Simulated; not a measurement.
**What DFT gives for SiB₂Mo₅**

```
Mo B Si
1.0
     0.00000    5.97617    0.00000
     5.97617    0.00000    0.00000
     2.98809    2.98809   -5.49341
Mo B Si
10 4 2
Direct
  0.80410 0.30410 0.72240
  0.30410 0.47350 0.72240
  0.47350 0.97350 0.72240
  0.97350 0.80410 0.72240
  0.69590 0.52650 0.27760
  0.19590 0.69590 0.27760
  0.02650 0.19590 0.27760
  0.52650 0.02650 0.27760
  0.00000 0.00000 0.00000
  0.50000 0.50000 0.00000
  0.87500 0.37500 0.00000
  0.37500 0.12500 0.00000
  0.12500 0.62500 0.00000
  0.62500 0.87500 0.00000
  0.25000 0.25000 0.50000
  0.75000 0.75000 0.50000
```

Level: r2SCAN, no spin polarisation; 500 eV; 7×7×7 Γ-centred mesh; fermi-dirac occupations (width 0.0543 eV); the program, fixed geometry.

**Question.** Give the Bader charges.

**Answer.** Bader charges in e: Si -0.77, B -0.96, Mo +0.53 to +0.58. In the mean Mo gives up most and B takes most, against the order of Pauling's electronegativities.

**Question.** Describe some of the short contacts.

**Answer.** B–B at 2.11 Å: least valence density 0.47 e/Å³ and ELF 0.61 there. Mo–B at 2.32 Å: least valence density 0.47 e/Å³ and ELF 0.38 there. Mo–Mo at 2.70 Å: least valence density 0.40 e/Å³ and ELF 0.30 there. Mo–Si at 2.54 Å is left out, since its least density falls inside a PAW sphere. These are pseudo-fields; inside the PAW spheres they differ from the all-electron ones.

**Question.** Which atom feels the largest force, and which way?

**Answer.** The largest is on B12 (and as large on other atoms): 0.38 eV/Å, components (-0.27, 0.27, 0.00). It makes 0° with the line to a nearest neighbour, B14 at 2.11 Å, pointing towards it.

**Question.** Is there a gap?

**Answer.** It is a metal, with about 9 states/eV a cell as the mean within 0.25 eV of the Fermi level, mostly Mo d (89 %).

**Question.** Is the cell too large or too small?

**Answer.** The pressure is 7.8 GPa (compression positive), so with the atoms held at these fractions the cell would first expand.

Origin: a database entry at a rescaled volume.

The run behind this (16 atoms in its input) took 2.9 min on one thread (processor not recorded). The program was a development build.
